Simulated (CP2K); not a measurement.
# Cu3Au (Auricupride) (Pm-3m) in CP2K: further runs, part 2 of 2

CP2K 2026.2. Earlier steps stand in the parts before.

### 3 Band structure, PBE

Input file cu3au_bands.inp:

```
&GLOBAL
  PROJECT cu3au_bands
  RUN_TYPE ENERGY_FORCE
  PRINT_LEVEL LOW
&END GLOBAL
&FORCE_EVAL
  METHOD QS
  STRESS_TENSOR ANALYTICAL
  &DFT
    BASIS_SET_FILE_NAME BASIS_MOLOPT_UZH
    POTENTIAL_FILE_NAME POTENTIAL_UZH
    &MGRID
      CUTOFF 500
      REL_CUTOFF 60
      NGRIDS 4
    &END MGRID
    &QS
      METHOD GPW
      EPS_DEFAULT 1.0E-10
    &END QS
    &KPOINTS
      SCHEME MONKHORST-PACK 7 7 7
      GAMMA_CENTERED T
      SYMMETRY T
      SYMMETRY_BACKEND SPGLIB
    &END KPOINTS
    &SCF
      SCF_GUESS ATOMIC
      EPS_SCF 1.0E-6
      MAX_SCF 100
      ADDED_MOS 26
      CHOLESKY OFF
      EPS_EIGVAL 1.0E-7
      &DIAGONALIZATION ON
        ALGORITHM STANDARD
      &END DIAGONALIZATION
      &MIXING ON
        METHOD BROYDEN_MIXING
        ALPHA 0.4
        BETA 1.5
        NBUFFER 8
      &END MIXING
      &SMEAR ON
        METHOD FERMI_DIRAC
        ELECTRONIC_TEMPERATURE [K] 580.226
      &END SMEAR
    &END SCF
    &XC
      &XC_FUNCTIONAL
        &GGA_X_PBE
        &END GGA_X_PBE
        &GGA_C_PBE
        &END GGA_C_PBE
      &END XC_FUNCTIONAL
    &END XC
    &PRINT
      &KPOINTS ON
      &END KPOINTS
      &MULLIKEN ON
      &END MULLIKEN
      &MO ON
        ENERGIES T
        OCCUPATION_NUMBERS T
        &EACH
          QS_SCF 0
        &END EACH
        ADD_LAST NUMERIC
      &END MO
      &LOWDIN ON
      &END LOWDIN
      &HIRSHFELD ON
        SHAPE_FUNCTION DENSITY
      &END HIRSHFELD
      &BAND_STRUCTURE
        FILE_NAME bands.bs
        ADDED_MOS 2
        &KPOINT_SET
          UNITS B_VECTOR
          NPOINTS 8
          SPECIAL_POINT GAMMA 0.00000000 0.00000000 0.00000000
          SPECIAL_POINT X 0.00000000 0.50000000 0.00000000
          SPECIAL_POINT M 0.50000000 0.50000000 0.00000000
          SPECIAL_POINT GAMMA 0.00000000 0.00000000 0.00000000
          SPECIAL_POINT R 0.50000000 0.50000000 0.50000000
          SPECIAL_POINT X 0.00000000 0.50000000 0.00000000
        &END KPOINT_SET
        &KPOINT_SET
          UNITS B_VECTOR
          NPOINTS 8
          SPECIAL_POINT M 0.50000000 0.50000000 0.00000000
          SPECIAL_POINT R 0.50000000 0.50000000 0.50000000
        &END KPOINT_SET
      &END BAND_STRUCTURE
    &END PRINT
  &END DFT
  &SUBSYS
    &CELL
      ABC 3.7400000000 3.7400000000 3.7400000000
      ALPHA_BETA_GAMMA 90.0000000000 90.0000000000 90.0000000000
      PERIODIC XYZ
    &END CELL
    &COORD
      SCALED
      Au  0.0000000000 0.0000000000 0.0000000000
      Cu  0.5000000000 0.5000000000 0.0000000000
      Cu  0.5000000000 0.0000000000 0.5000000000
      Cu  0.0000000000 0.5000000000 0.5000000000
    &END COORD
    &KIND Au
      BASIS_SET TZVP-MOLOPT-PBE-GTH-q11
      POTENTIAL GTH-PBE-q11
    &END KIND
    &KIND Cu
      BASIS_SET TZVP-MOLOPT-PBE-GTH-q11
      POTENTIAL GTH-PBE-q11
    &END KIND
    &PRINT
      &ATOMIC_COORDINATES ON
      &END ATOMIC_COORDINATES
      &CELL ON
      &END CELL
    &END PRINT
  &END SUBSYS
  &PRINT
    &FORCES ON
    &END FORCES
    &STRESS_TENSOR ON
    &END STRESS_TENSOR
  &END PRINT
&END FORCE_EVAL
```

Potentials or basis: POTENTIAL_UZH Au GTH-PBE-q11, Cu GTH-PBE-q11; TZVP-MOLOPT-PBE-GTH basis.

Launch:

```bash
OMP_NUM_THREADS=1 cp2k.psmp -i cu3au_bands.inp -o cu3au_bands.out
```

cu3au_bands.out:

```text

 CP2K| version string:                                       CP2K version 2026.2
 CP2K| Input file name                                           cu3au_bands.inp

 GLOBAL| Force Environment number                                              1
 GLOBAL| Basis set file name                                    BASIS_MOLOPT_UZH
 GLOBAL| Potential file name                                       POTENTIAL_UZH
 GLOBAL| MM Potential file name                                     MM_POTENTIAL
 GLOBAL| Coordinate file name                                      __STD_INPUT__
 GLOBAL| Method name                                                        CP2K
 GLOBAL| Project name                                                cu3au_bands
 GLOBAL| Run type                                                   ENERGY_FORCE
 GLOBAL| FFT library                                                       FFTW3
 GLOBAL| Diagonalization library                                       ScaLAPACK
 GLOBAL| Cholesky decomposition library                                ScaLAPACK
 GLOBAL| DGEMM library                                                      BLAS
 GLOBAL| Direct generalized diagonalization requested                          F
[... 968 lines left out ...]
 KPOINTS| Special point     2           R     0.500000     0.500000     0.500000

 ENERGY| Total FORCE_EVAL ( QS ) energy [hartree]           -176.521064903171577

 FORCES| Atomic forces [hartree/bohr]
 FORCES|   Atom     x               y               z               |f|
 FORCES|      1 -9.59893189E-12 -9.32678313E-12 -1.05616685E-11   1.70492586E-11
 FORCES|      2  4.45457924E-09  4.45463741E-09  4.35969737E-09   7.66120302E-09
 FORCES|      3  4.45427568E-09  4.36031052E-09  4.45531472E-09   7.66176931E-09
 FORCES|      4  4.36031749E-09  4.45395142E-09  4.45511985E-09   7.66147145E-09
 FORCES| Sum     1.32595735E-08  1.32595726E-08  1.32595703E-08
 FORCES| Total atomic force                                       2.29662526E-08

 STRESS| Analytical stress tensor [bar]
 STRESS|                        x                   y                   z
 STRESS|      x        7.86111093555E+04   4.75904669885E-03   4.75920973617E-03
 STRESS|      y        4.75904669885E-03   7.86110561775E+04   4.75956742299E-03
 STRESS|      z        4.75920973617E-03   4.75956742299E-03   7.86118888875E+04
 STRESS| 1/3 Trace                                             7.86113514735E+04
 STRESS| Determinant                                           4.85798073217E+14

 STRESS| Eigenvectors and eigenvalues of the analytical stress tensor [bar]
 STRESS|                        1                   2                   3
 STRESS| Eigenvalues   7.86110557325E+04   7.86111097439E+04   7.86118889441E+04
 STRESS|      x          -0.087944644818      0.996106442131      0.006139657318
 STRESS|      y           0.996111852544      0.087909679921      0.005750251949
 STRESS|      z          -0.005188127700     -0.006621489291      0.999964618979
```

bands.bs:

```text
# Set 1: 6 special points, 41 k-points, 50 bands
#  Special point 1          0.00000000     0.00000000     0.00000000  GAMMA
#  Special point 2          0.00000000     0.50000000     0.00000000  X
#  Special point 3          0.50000000     0.50000000     0.00000000  M
#  Special point 4          0.00000000     0.00000000     0.00000000  GAMMA
#  Special point 5          0.50000000     0.50000000     0.50000000  R
#  Special point 6          0.00000000     0.50000000     0.00000000  X
#  Point 1      Spin 1:     0.00000000     0.00000000     0.00000000       0.02439024
#   Band    Energy [eV]     Occupation
       1    -1.85891609     2.00000000
       2     1.39282553     2.00000000
       3     1.39282583     2.00000000
       4     2.25948702     2.00000000
       5     2.25948708     2.00000000
       6     2.25948715     2.00000000
[... 42 lines left out ...]
      49    41.97697843     0.00000000
      50    47.93189732     0.00000000
#  Point 2      Spin 1:     0.00000000     0.06250000     0.00000000       0.02439024
#   Band    Energy [eV]     Occupation
       1    -1.81171512     2.00000000
       2     1.41058462     2.00000000
       3     1.41627660     2.00000000
[... 1397 lines left out ...]
      49    43.13706446     0.00000000
      50    44.75306862     0.00000000
#  Point 29     Spin 1:     0.25000000     0.25000000     0.25000000       0.02439024
#   Band    Energy [eV]     Occupation
       1     0.17717433     2.00000000
       2     1.99247685     2.00000000
       3     1.99247693     2.00000000
       4     2.58582387     2.00000000
       5     2.58582407     2.00000000
       6     2.74446877     2.00000000
[... 25 lines left out ...]
      32    21.92255816     0.00000000
      33    24.07951258     0.00000000
```

What came out:

| Item | Value |
| --- | --- |
| Free energy | -4803.3825 eV |
| Pressure | 7.9 GPa |
| Band gap on the k mesh | none (metal or under the smearing width) |
| Mulliken charges | Au +0.55; Cu -0.18 e |
| Hirshfeld charges | Au +0.25; Cu -0.08 e |

Levels at the corners of the path, in eV from the Fermi level:
```csv
point,band 19,band 20,band 21,band 22,band 23,band 24,band 25,band 26
Γ,-1.31,-1.31,-1.31,1.24,1.24,1.24,6.39,7.70
X,-1.99,-1.85,-1.43,-1.31,5.96,5.96,6.66,6.66
M,-2.15,-2.07,-0.44,-0.44,-0.31,0.39,8.79,9.77
Γ,-1.31,-1.31,-1.31,1.24,1.24,1.24,6.39,7.70
R,-1.52,-1.52,-1.13,-1.11,-1.11,-1.11,2.73,4.26
X,-1.99,-1.85,-1.43,-1.31,5.96,5.96,6.66,6.66
M,-2.15,-2.07,-0.44,-0.44,-0.31,0.39,8.79,9.77
R,-1.52,-1.52,-1.13,-1.11,-1.11,-1.11,2.73,4.26
```

Caveat: Mulliken charges move with the basis; spin-orbit coupling is left out, which moves the levels of the heavy elements; the basis of atomic orbitals isn't converged, which shifts pressures, moduli and gaps.

### 4 Band structure, RPBE

cu3au_bands.inp, as its differences from that of step 3:

```diff
@@ -49,4 +49,4 @@
       &XC_FUNCTIONAL
-        &GGA_X_PBE
-        &END GGA_X_PBE
+        &GGA_X_RPBE
+        &END GGA_X_RPBE
         &GGA_C_PBE
@@ -68,10 +68,5 @@
       &END MO
-      &LOWDIN ON
-      &END LOWDIN
-      &HIRSHFELD ON
-        SHAPE_FUNCTION DENSITY
-      &END HIRSHFELD
       &BAND_STRUCTURE
         FILE_NAME bands.bs
-        ADDED_MOS 2
+        ADDED_MOS 6
         &KPOINT_SET
@@ -97,4 +92,5 @@
     &CELL
-      ABC 3.7400000000 3.7400000000 3.7400000000
-      ALPHA_BETA_GAMMA 90.0000000000 90.0000000000 90.0000000000
+      A 3.7400000000 0.0000000000 0.0000000000
+      B 0.0000000000 3.7400000000 0.0000000000
+      C 0.0000000000 0.0000000000 3.7400000000
       PERIODIC XYZ
@@ -102,7 +98,6 @@
     &COORD
-      SCALED
       Au  0.0000000000 0.0000000000 0.0000000000
-      Cu  0.5000000000 0.5000000000 0.0000000000
-      Cu  0.5000000000 0.0000000000 0.5000000000
-      Cu  0.0000000000 0.5000000000 0.5000000000
+      Cu  1.8700000000 1.8700000000 0.0000000000
+      Cu  1.8700000000 0.0000000000 1.8700000000
+      Cu  0.0000000000 1.8700000000 1.8700000000
     &END COORD
```

Launch:

```bash
OMP_NUM_THREADS=1 cp2k.psmp -i cu3au_bands.inp -o cu3au_bands.out
```

Hardware: 1 thread of Arm Neoverse V2, shared host.

It converged, with:

```yaml
Free_energy: -4805.9968 eV
Pressure: 11.1 GPa
Band_gap_on_the_k_mesh: none (metal or under the smearing width)
Mulliken_charges: Au +0.56; Cu -0.19 e
```

Levels at the corners of the path, in eV from the Fermi level:
```
point  band 18  band 19  band 20  band 21  band 22  band 23  band 24  band 25  band 26  band 27
    Γ    -1.44    -1.32    -1.32    -1.32     1.26     1.26     1.26     6.38     7.74     7.74
    X    -2.20    -2.00    -1.86    -1.44    -1.32     5.97     5.97     6.68     6.68     7.22
    M    -2.26    -2.14    -2.08    -0.44    -0.44    -0.32     0.39     8.80     9.81     9.81
    Γ    -1.44    -1.32    -1.32    -1.32     1.26     1.26     1.26     6.38     7.74     7.74
    R    -1.53    -1.53    -1.53    -1.12    -1.09    -1.09    -1.09     2.72     4.29     4.29
    X    -2.20    -2.00    -1.86    -1.44    -1.32     5.97     5.97     6.68     6.68     7.22
    M    -2.26    -2.14    -2.08    -0.44    -0.44    -0.32     0.39     8.80     9.81     9.81
    R    -1.53    -1.53    -1.53    -1.12    -1.09    -1.09    -1.09     2.72     4.29     4.29
```

Caveat: Mulliken charges move with the basis; the potentials were made for another functional, which shifts forces and pressure; spin-orbit coupling is left out, which moves the levels of the heavy elements; the basis of atomic orbitals isn't converged, which shifts pressures, moduli and gaps.

### 5 The runs side by side

| level | NGRIDS | bands added on the path | gap on the mesh (eV) | pressure (GPa) |
| --- | --- | --- | --- | --- |
| revPBE | 5 | 6 | none | 10.3 |
| PBE | 4 | 2 | none | 7.9 |
| RPBE | 4 | 6 | none | 11.1 |

Alike in all rows: task band structure; potentials or basis POTENTIAL_UZH Au GTH-PBE-q11, Cu GTH-PBE-q11; TZVP-MOLOPT-PBE-GTH basis; no spin polarisation; cell as given; k mesh 7 × 7 × 7; smearing fermi-dirac 0.05 eV.

Caveats: spin-orbit coupling is left out, which moves the levels of the heavy elements; the basis of atomic orbitals isn't converged, which shifts pressures, moduli and gaps; the potentials were made for another functional, which shifts forces and pressure (some runs).

Total energies depend on the potentials used, so only differences within one code and one set of settings carry meaning.
